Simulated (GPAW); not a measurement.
# GaAs (F-43m) in GPAW: notebook

Aim: see how the results for GaAs move with the level of theory and the settings. Levels: MS2, PBE, revPBE, BLYP. Tasks: equation of state, band structure.

Program: GPAW 26.7.0. These are calculated values, not measurements. Logs are shortened: lines on timing, memory, paths and dates and some standing lists are left out, and cuts for length are marked. The log counts tension as positive stress, the text compression.

**Experimental background.**

From “Evidence of valence band perturbations in GaAsN/GaAs(001): A combined variable-angle spectroscopic ellipsometry and modulated photoreflectance investigation”, 2008, arxiv:0805.2212, for a bulk crystal of GaAs at 300 K: band gap 1.418 ± 0.005 eV (direct).

The results are compared with them further down.

## Step 1: Starting point

Symmetry: F-43m, No. 216, cubic system. Conventional cell: a = 5.654 Å, b = 5.654 Å, c = 5.654 Å, α = 90.00°, β = 90.00°, γ = 90.00°. Around As (site symmetry -43m) lie 4 Ga at 2.45 Å. Around Ga (site symmetry -43m) lie 4 As at 2.45 Å.

## Step 2: Equation of state, MS2

The input, run.py:

```python
from ase.eos import EquationOfState
from ase.io import Trajectory
from ase.spacegroup import crystal
from ase.units import GPa
from gpaw import GPAW, PW

# As 4c
# Ga 4a
atoms = crystal(['As', 'Ga'],
                basis=[[0.25, 0.25, 0.25],
                       [0.0, 0.0, 0.0]],
                spacegroup=216, setting=1,  # F-43m
                cellpar=[5.6537, 5.6537, 5.6537, 90.0, 90.0, 90.0],
                primitive_cell=True)

traj = Trajectory('eos.traj', 'w')
volumes, energies = [], []
for x in [0.94, 0.96, 0.98, 1.0, 1.02, 1.04, 1.06]:
    a = atoms.copy()
    a.set_cell(atoms.cell * x**(1 / 3), scale_atoms=True)
    calc = GPAW(mode=PW(600),
                xc='MGGA_X_MS2+GGA_C_REGTPSS',
                kpts={'size': (8, 8, 8), 'gamma': True},
                occupations={'name': 'fermi-dirac', 'width': 0.05},
                nbands=11,
                convergence={'density': 1e-05, 'energy': 1e-05},
                maxiter=150,
                txt=f'eos-{x:.2f}.txt')
    a.calc = calc
    energies.append(a.get_potential_energy(force_consistent=True))
    volumes.append(a.get_volume())
    p = -a.get_stress()[:3].mean() / GPa
    calc.write(f'eos-{x:.2f}.gpw')
    traj.write(a)
    print(f'{x:.2f} {volumes[-1]:10.4f} A^3 {energies[-1]:14.6f} eV {p:9.3f} GPa', flush=True)

v0, e0, B = EquationOfState(volumes, energies, eos='birchmurnaghan').fit()
print(f'V0 = {v0:.4f} A^3, E0 = {e0:.6f} eV, B0 = {B / GPa:.2f} GPa')
```

Potentials or basis: GPAW PAW data sets (gpaw-data 1.2.1), pw.

The run is started by

```sh
$ OMP_NUM_THREADS=1 python run.py
```

Log:

```text
__  _  _
 | _ |_)|_||  |
 |__||  | ||/\| - 26.7.0

Input parameters:
  mode=PW(ecut=600.0),
  convergence={'density': 1e-05, 'energy': 1e-05},
  kpts=MonkhorstPack(size=(8, 8, 8), gamma=True),
  maxiter=150,
  nbands=11,
  occupations=Occupations(name='fermi-dirac', width=0.05),
  xc=XC(name='MGGA_X_MS2+GGA_C_REGTPSS')

Diagonalizing LCAO Hamiltonian
Converting LCAO to pw mode

           As

       Ga

Atoms  # Å, Bohr magnetons
|   | symbol |        x |        y |        z |    initial magnetic moments |
|---|--------|----------|----------|----------|-----------------------------|
| 0 |     As | 1.384571 | 1.384571 | 1.384571 | ( 0.0000,  0.0000,  0.0000) |
| 1 |     Ga | 0.000000 | 0.000000 | 0.000000 | ( 0.0000,  0.0000,  0.0000) |

Unit cell  # Å
| periodic |        x |        y |        z |  lengths |    angles |
|----------|----------|----------|----------|----------|-----------|
|      yes | 0.000000 | 2.769143 | 2.769143 | 3.916160 | 60.000000 |
|      yes | 2.769143 | 0.000000 | 2.769143 | 3.916160 | 60.000000 |
|      yes | 2.769143 | 2.769143 | 0.000000 | 3.916160 | 60.000000 |

Number of symmetries: 24
Symmetry operations  # r_c * U_cc + t_c -> r_c
|    | kind |            matrix            |
|----|------|------------------------------|
|  0 |  E   |  1, 0, 0,  0, 1, 0,  0, 0, 1 |
|  1 |  σ   |  1, 0, 0,  0, 0, 1,  0, 1, 0 |
|  2 |  σ   |  1, 0,-1,  0, 1,-1,  0, 0,-1 |
|  3 |  C3  |  1, 0,-1,  0, 0,-1,  0, 1,-1 |
|  4 |  C3  |  1,-1, 0,  0,-1, 1,  0,-1, 0 |
|  5 |  σ   |  1,-1, 0,  0,-1, 0,  0,-1, 1 |
|  6 |  σ   |  0, 1, 0,  1, 0, 0,  0, 0, 1 |
|  7 |  C3  |  0, 1, 0,  0, 0, 1,  1, 0, 0 |
|  8 |  C2  |  0, 1,-1,  1, 0,-1,  0, 0,-1 |
|  9 |  S4  |  0, 1,-1,  0, 0,-1,  1, 0,-1 |
| 10 |  C3  |  0, 0, 1,  1, 0, 0,  0, 1, 0 |
| 11 |  σ   |  0, 0, 1,  0, 1, 0,  1, 0, 0 |
| 12 |  S4  |  0, 0,-1,  1, 0,-1,  0, 1,-1 |
| 13 |  C3  |  0, 0,-1,  0, 1,-1,  1, 0,-1 |
| 14 |  S4  |  0,-1, 1,  1,-1, 0,  0,-1, 0 |
| 15 |  C2  |  0,-1, 1,  0,-1, 0,  1,-1, 0 |
| 16 |  C3  |  0,-1, 0,  1,-1, 0,  0,-1, 1 |
| 17 |  S4  |  0,-1, 0,  0,-1, 1,  1,-1, 0 |
| 18 |  S4  | -1, 1, 0, -1, 0, 1, -1, 0, 0 |
| 19 |  C3  | -1, 1, 0, -1, 0, 0, -1, 0, 1 |
| 20 |  C3  | -1, 0, 1, -1, 1, 0, -1, 0, 0 |
| 21 |  S4  | -1, 0, 1, -1, 0, 0, -1, 1, 0 |
| 22 |  σ   | -1, 0, 0, -1, 1, 0, -1, 0, 1 |
| 23 |  C2  | -1, 0, 0, -1, 0, 1, -1, 1, 0 |

BZ-sampling:
  Number of BZ points: 512
  Number of IBZ points: 29

  Monkhorst-Pack size: [8, 8, 8]
  Monkhorst-Pack shift: [0.0625, 0.0625, 0.0625]

K-points  # in reciprocal-cell coordinates
|     |                                coordinates |     weight |
|-----|--------------------------------------------|------------|
|   0 | (  0.00000000,   0.00000000,   0.00000000) | 0.00195312 |
|   1 | (  0.12500000,   0.12500000,   0.00000000) | 0.01171875 |
|   2 | (  0.12500000,   0.12500000,   0.12500000) | 0.01562500 |
|   3 | (  0.25000000,   0.12500000,   0.12500000) | 0.02343750 |
|   4 | (  0.25000000,   0.25000000,   0.00000000) | 0.01171875 |
|   5 | (  0.25000000,   0.25000000,   0.12500000) | 0.04687500 |
|   6 | (  0.25000000,   0.25000000,   0.25000000) | 0.01562500 |
|   7 | (  0.37500000,   0.25000000,  -0.37500000) | 0.04687500 |
|   8 | (  0.37500000,   0.25000000,   0.12500000) | 0.04687500 |
|   9 | (  0.37500000,   0.25000000,   0.25000000) | 0.04687500 |
| ... |                                            |            |
|  28 | (  0.50000000,   0.50000000,   0.50000000) | 0.00781250 |

Plane wave coefficients: 1428
Cutoff: 600.0 eV

Spin-components: 1 (collinear spins)
Bands:           11
Projectors:      10
Spin-degeneracy: 2
Datatype:        complex128

Parallelization:
  kpt:    1
  domain: 1
  band:   1

Density:
  Valence electrons: 8.0
  Components: 1
  Grid points: [24 24 24]
  Charge: 0.0  # |e|

Potential:
  Grid points: [24 24 24]

species:
  As:
    name:    Arsenic
    Z:       33.0
    valence: 5
    core:    28
    charge:  0.0  # [|e|]
    compensation charges:
      type: gauss
      rc: 0.33  # [Å]
      lmax: 2
    cutoffs:
      filter: 1.87  # [Å]
      core: 2.96  # [Å]
    projectors
    | kind |    occ | energy [eV] | rcut [Å] |
    |------|--------|-------------|----------|
    |   4s |  2.000 |     -14.487 |    1.058 |
    |   4p |  3.000 |      -5.196 |    1.058 |
    |    s |        |      12.725 |    1.058 |
    |    p |        |      22.016 |    1.058 |
    |    d |        |       0.000 |    1.058 |

    Using partial waves for As as LCAO basis

  Ga:
    name:    Gallium
    Z:       31.0
    valence: 3
    core:    28
    charge:  0.0  # [|e|]
    compensation charges:
      type: gauss
      rc: 0.37  # [Å]
      lmax: 2
    cutoffs:
      filter: 2.06  # [Å]
      core: 4.17  # [Å]
    projectors
    | kind |    occ | energy [eV] | rcut [Å] |
    |------|--------|-------------|----------|
    |   4s |  2.000 |      -8.945 |    1.164 |
    |   4p |  1.000 |      -2.580 |    1.164 |
    |    s |        |      18.266 |    1.164 |
    |    p |        |      24.631 |    1.164 |
    |    d |        |       0.000 |    1.164 |

    Using partial waves for Ga as LCAO basis

Reference energy: -114387.645129  # eV

eigensolver:
  PPCG
  Converge bands: occupied
  niter=2

density mixing:
  MSR1-Mixer
  Pratt-step length: 0.05
  Maximum mixing coefficient: 0.75
  Old densities: 10
  SVD Regularization: 0.005
  Good broyden scale: 1.0
  Trust region scale: 1.0
  Backstep threshold: 4.0
  History deletion threshold: 6.0
  Fourier metric: weight=20.0, sigma=0.015

occupation numbers:
  Fermi-Dirac:
    width: 0.0500  # eV

poisson solver:
  ecut: 4800.0  # eV

xc functional:
  name: MGGA_X_MS2+GGA_C_REGTPSS with 2 nearest neighbor stencil

convergence criteria:
- Maximum integral of absolute [dens]ity change: 1e-05 electrons / valence electron
- Maximum [total energy] change in last 3 cyles: 1e-05 eV / valence electron
- Maximum integral of absolute [eigenst]ate change: 4e-08 eV^2 / valence electron
maximum number of iterations: 150

SCF iterations
|iter     | |      energy | eigst |  dens |
|---------|-|-------------|-------|-------|
|iter:   1| |  -13.583405 | -0.57 |       |
|iter:   2| |   -9.297508 | -1.15 | -0.94 |
|iter:   3| |-8911828.131186 | +6.72 | -0.93 |
|iter:   4| |   -7.673100 | +2.12 | +2.67 |
|iter:   5| |   -9.091034 | +0.51 | -0.50 |
|iter:   6| |   -9.347589 | -1.20 | -1.33 |
|iter:   7| |   -9.317991 | -2.38 | -1.24 |
|iter:   8| |   -9.321785 | -3.58 | -1.70 |
|iter:   9| |   -9.321879 | -3.93 | -1.89 |
|iter:  10| |   -9.322256 | -4.25 | -2.20 |
|iter:  11| |   -9.322425 | -4.60 | -2.56 |
|iter:  12| |   -9.322443 | -5.63 | -3.18 |
|iter:  13| |   -9.322440c| -6.80 | -3.37 |
|iter:  14| |   -9.322441c| -7.35 | -3.76 |
|iter:  15| |   -9.322441c| -7.84c| -4.23 |
|iter:  16| |   -9.322441c| -8.44c| -5.54c|

Converged in 16 steps
Energy contributions relative to reference atoms: (reference = -114387.645129)

Energy contributions:
  Kinetic:          29.844129
  Coulomb:         -25.516040
  Zero:             -0.049441
  External:          0.000000
  Xc:              -13.601089
  Entropy:          -0.000000
  Spinorbit:         0.000000
  ----------------------------
  Free energy:      -9.322441
  Extrapolated:     -9.322441

dipole moment: (-17.631476, -17.631476, -17.631476)  # |e|*Ang

Fermi level: 6.070
Eigenvalues  # (at kpt = [0.000, 0.000, 0.000])
| band index |      eig [eV] | occ [0-2] |
|------------|---------------|-----------|
|          0 |        -7.932 |     2.000 |
|          1 |         5.361 |     2.000 |
|          2 |         5.361 |     2.000 |
|          3 |         5.361 |     2.000 |
|          4 |         6.819 |     0.000 |
|          5 |         9.383 |     0.000 |
|          6 |         9.383 |     0.000 |
|          7 |         9.383 |     0.000 |
|          8 |        13.309 |     0.000 |
|          9 |        15.869 |     0.000 |
|         10 |        15.869 |     0.000 |

Gap: 1.458 eV
Transition (v -> c):
  (s=0, k=0, n=3, [0.00, 0.00, 0.00]) -> (s=0, k=0, n=4, [0.00, 0.00, 0.00])
No difference between direct/indirect transitions

Stress tensor  # eV/Ang^3
|         x |         y |         z |
|-----------|-----------|-----------|
| -0.044126 |  0.000000 | -0.000000 |
|  0.000000 | -0.044126 | -0.000000 |
| -0.000000 | -0.000000 | -0.044126 |

# Writing to eos-0.94.gpw (mode='')
```

eos-0.98.txt:

```text
SCF iterations
|iter     | |      energy | eigst |  dens |
|---------|-|-------------|-------|-------|
|iter:   1| |  -13.661337 | -0.59 |       |
|iter:   2| |   -9.350811 | -1.11 | -0.93 |
|iter:   3| |  -52.075126 | +0.10 | -0.93 |
|iter:   4| |   -9.671340 | +0.21 | +0.17 |
|iter:   5| |   -9.416662 | -1.44 | -0.95 |
[... 39 lines left out ...]
|          9 |        15.321 |     0.000 |
|         10 |        15.321 |     0.000 |

Gap: 1.138 eV
Transition (v -> c):
  (s=0, k=0, n=3, [0.00, 0.00, 0.00]) -> (s=0, k=0, n=4, [0.00, 0.00, 0.00])
No difference between direct/indirect transitions

Stress tensor  # eV/Ang^3
|         x |         y |         z |
|-----------|-----------|-----------|
| -0.019057 | -0.000000 |  0.000000 |
| -0.000000 | -0.019057 |  0.000000 |
|  0.000000 |  0.000000 | -0.019057 |

# Writing to eos-0.98.gpw (mode='')
```

Run time: 3.9 min. Hardware: 1 thread of Arm Neoverse V2, shared host; peak memory 0.6 GiB.

Results:

```yaml
Equilibrium_volume: "22.99 Å³/atom (rough: see the caveat)"
Bulk_modulus: 74 GPa (rough)
```

Energy against volume, from the lowest point:
| volume (Å³/atom) | energy (meV/atom) |
| --- | --- |
| 21.234 | 36.05 |
| 21.686 | 19.13 |
| 22.138 | 7.87 |
| 22.590 | 1.67 |
| 23.041 | 0.00 |
| 23.493 | 2.41 |
| 23.945 | 8.47 |

Caveat: the PAW data sets were made with another functional, which shifts forces and pressure a little.

## Step 3: Band structure, PBE

The input, run.py:

```python
from ase.dft.bandgap import bandgap
from ase.io import read, write
from gpaw import GPAW

atoms = read('GaAs.cif')

calc = GPAW(mode='lcao',
            h=0.2,
            basis='dzp',
            xc='PBE',
            kpts={'size': (8, 8, 8), 'gamma': True},
            occupations={'name': 'fermi-dirac', 'width': 0.05},
            convergence={'density': 1e-05, 'energy': 1e-05},
            maxiter=150,
            txt='gpaw.txt')
atoms.calc = calc
energy = atoms.get_potential_energy()
forces = atoms.get_forces()
calc.write('gs.gpw')
write('result.traj', atoms)
print(f'Energy: {energy:.6f} eV')
print('Forces (eV/A):')
print(forces.round(4))
print('Fermi level:', round(calc.get_fermi_level(), 4), 'eV')
print(f'Gap: {bandgap(calc)[0]:.4f} eV, direct: {bandgap(calc, direct=True)[0]:.4f} eV')

path = atoms.cell.bandpath('GXWKGLUWLK,UX', npoints=80, eps=1e-4)
bs_calc = calc.fixed_density(kpts=path, symmetry='off', txt='bands.txt')
bs = bs_calc.band_structure()
bs.write('bs.json')
print(f'Gap on the path: {bandgap(bs_calc)[0]:.4f} eV')
```

The input, GaAs.cif:

```cif
data_GaAs
_cell_length_a 3.99776961
_cell_length_b 3.99776961
_cell_length_c 3.99776961
_cell_angle_alpha 60.00000000
_cell_angle_beta 60.00000000
_cell_angle_gamma 60.00000000
_space_group_name_H-M_alt 'P1'
_space_group_name_Hall 'P 1'
_space_group_IT_number 1
loop_
_space_group_symop_operation_xyz
'x,y,z'
loop_
_atom_site_label
_atom_site_type_symbol
_atom_site_symmetry_multiplicity
_atom_site_Wyckoff_symbol
_atom_site_fract_x
_atom_site_fract_y
_atom_site_fract_z
_atom_site_occupancy
As1 As 1 a 0.7500000000 0.7500000000 0.7500000000 1
Ga1 Ga 1 a 0.0000000000 0.0000000000 0.0000000000 1
```

Potentials or basis: GPAW PAW data sets (gpaw-data 1.2.1), lcao:dzp.

The run is started by

```sh
$ OMP_NUM_THREADS=1 python run.py
```

gpaw.txt:

```text
__  _  _
 | _ |_)|_||  |
 |__||  | ||/\| - 26.7.0

Input parameters:
  mode=LCAO(),
  basis={'default': 'dzp'},
  convergence={'density': 1e-05, 'energy': 1e-05},
  h=0.2,
  kpts=MonkhorstPack(size=(8, 8, 8), gamma=True),
  maxiter=150,
  occupations=Occupations(name='fermi-dirac', width=0.05),
  xc=XC(name='PBE')

                         As

       Ga

Atoms  # Å, Bohr magnetons
|   | symbol |        x |        y |        z |    initial magnetic moments |
|---|--------|----------|----------|----------|-----------------------------|
| 0 |     As | 5.996654 | 3.462170 | 2.448124 | ( 0.0000,  0.0000,  0.0000) |
| 1 |     Ga | 0.000000 | 0.000000 | 0.000000 | ( 0.0000,  0.0000,  0.0000) |

Unit cell  # Å
| periodic |        x |        y |        z |  lengths |    angles |
|----------|----------|----------|----------|----------|-----------|
|      yes | 3.997770 | 0.000000 | 0.000000 | 3.997770 | 60.000000 |
|      yes | 1.998885 | 3.462170 | 0.000000 | 3.997770 | 60.000000 |
|      yes | 1.998885 | 1.154057 | 3.264165 | 3.997770 | 60.000000 |

Number of symmetries: 24
Symmetry operations  # r_c * U_cc + t_c -> r_c
|    | kind |            matrix            |
|----|------|------------------------------|
|  0 |  E   |  1, 0, 0,  0, 1, 0,  0, 0, 1 |
|  1 |  σ   |  1, 0, 0,  0, 0, 1,  0, 1, 0 |
|  2 |  σ   |  1, 0,-1,  0, 1,-1,  0, 0,-1 |
|  3 |  C3  |  1, 0,-1,  0, 0,-1,  0, 1,-1 |
|  4 |  C3  |  1,-1, 0,  0,-1, 1,  0,-1, 0 |
|  5 |  σ   |  1,-1, 0,  0,-1, 0,  0,-1, 1 |
|  6 |  σ   |  0, 1, 0,  1, 0, 0,  0, 0, 1 |
|  7 |  C3  |  0, 1, 0,  0, 0, 1,  1, 0, 0 |
|  8 |  C2  |  0, 1,-1,  1, 0,-1,  0, 0,-1 |
[... 336 lines left out ...]

FastPoissonSolver using
    Stencil: 12*3+1=37 point O(h^6) finite-difference Laplacian
    FFT axes: [np.int64(0), np.int64(1), np.int64(2)]
    FST axes: []

xc functional:
  name: PBE with 2 nearest neighbor stencil
interpolation: tri-quintic # 5. degree polynomial

convergence criteria:
- Maximum integral of absolute [dens]ity change: 1e-05 electrons / valence electron
- Maximum [total energy] change in last 3 cyles: 1e-05 eV / valence electron
- Maximum integral of absolute [eigenst]ate change: 4e-08 eV^2 / valence electron
maximum number of iterations: 150

SCF iterations
|iter     | |      energy | eigst |  dens |
|---------|-|-------------|-------|-------|
|iter:   1| |   -7.996408 |      c|       |
|iter:   2| |   -7.989906 |      c| -1.00 |
|iter:   3| |   -7.970167 |      c| -1.03 |
|iter:   4| |   -7.971249 |      c| -1.63 |
|iter:   5| |   -7.971275 |      c| -2.28 |
|iter:   6| |   -7.971276c|      c| -3.63 |
|iter:   7| |   -7.971276c|      c| -4.02 |
|iter:   8| |   -7.971276c|      c| -5.08c|

Converged in 8 steps
Energy contributions relative to reference atoms: (reference = -114387.645129)

Energy contributions:
  Kinetic:          33.608810
  Coulomb:         -29.903648
  Zero:              0.042051
  External:          0.000000
  Xc:              -11.718483
  Entropy:          -0.000015
  Spinorbit:         0.000000
  ----------------------------
  Free energy:      -7.971284
  Extrapolated:     -7.971276

dipole moment: (-15.350554, -8.862646, -6.266837)  # |e|*Ang

Fermi level: 5.261
Eigenvalues  # (at kpt = [0.000, 0.000, 0.000])
| band index |      eig [eV] | occ [0-2] |
|------------|---------------|-----------|
|          0 |        -7.790 |     2.000 |
|          1 |         4.945 |     1.996 |
|          2 |         4.945 |     1.996 |
|          3 |         4.945 |     1.996 |
|          4 |         5.520 |     0.011 |
|          5 |         8.827 |     0.000 |
|          6 |         8.827 |     0.000 |
|          7 |         8.827 |     0.000 |

Gap: 0.575 eV
Transition (v -> c):
  (s=0, k=0, n=3, [0.00, 0.00, 0.00]) -> (s=0, k=0, n=4, [0.00, 0.00, 0.00])
No difference between direct/indirect transitions

Forces  # eV/Ang
|        x |        y |        z |
|----------|----------|----------|
| -0.00000 | -0.00000 |  0.00000 |  # As   0
|  0.00000 | -0.00000 | -0.00000 |  # Ga   1

# Writing to gs.gpw (mode='')
```

bands.txt:

```text
convergence criteria:
- Maximum integral of absolute [eigenst]ate change: 4e-08 eV^2 / valence electron
maximum number of iterations: 150

SCF iterations
|iter     | |      energy | eigst |  dens |
|---------|-|-------------|-------|-------|
|iter:   1| |             |      c|       |
[... 80 lines left out ...]
         [0.43055556, 0.43055556, 0.63888889],
         [0.41666667, 0.41666667, 0.66666667],
         [0.40277778, 0.40277778, 0.69444444],
         [0.38888889, 0.38888889, 0.72222222],
         [0.375     , 0.375     , 0.75      ],
         [0.625     , 0.25      , 0.625     ],
         [0.59375   , 0.1875    , 0.59375   ],
         [0.5625    , 0.125     , 0.5625    ],
         [0.53125   , 0.0625    , 0.53125   ],
         [0.5       , 0.        , 0.5       ]])),
  maxiter=150,
  occupations=Occupations(name='fermi-dirac', width=0.05),
  symmetry=Symmetry(point_group=False, time_reversal=False),
  xc=XC(name='PBE')
```

Run time: 38 s. Hardware: 1 thread of Arm Neoverse V2, shared host; peak memory 0.17 GiB.

What came out:

- Free energy: -7.9713 eV
- Band gap on the k mesh: 0.58 eV, direct
- Band gap along the path: 0.58 eV, direct

Levels at the corners of the path, in eV from the valence-band top:
```tsv
point	band 2	band 3	band 4	band 5	band 6	band 7
Γ	0.00	0.00	0.00	0.58	3.88	3.88
X	-6.82	-2.69	-2.69	1.54	1.80	10.43
W	-6.63	-3.56	-3.36	4.80	4.90	5.61
K	-6.63	-3.88	-2.27	2.06	4.82	8.30
Γ	0.00	0.00	0.00	0.58	3.88	3.88
L	-6.65	-1.15	-1.15	1.06	5.02	5.02
U	-6.63	-3.88	-2.27	2.06	4.82	8.30
W	-6.63	-3.56	-3.36	4.80	4.90	5.61
L	-6.65	-1.15	-1.15	1.06	5.02	5.02
K	-6.63	-3.88	-2.27	2.06	4.82	8.30
U	-6.63	-3.88	-2.27	2.06	4.82	8.30
X	-6.82	-2.69	-2.69	1.54	1.80	10.43
```

Caveat: the real-space grid adds noise to forces; the basis of atomic orbitals isn't converged, which shifts pressures, moduli and gaps.

(Part 1 of 2 ends here.)
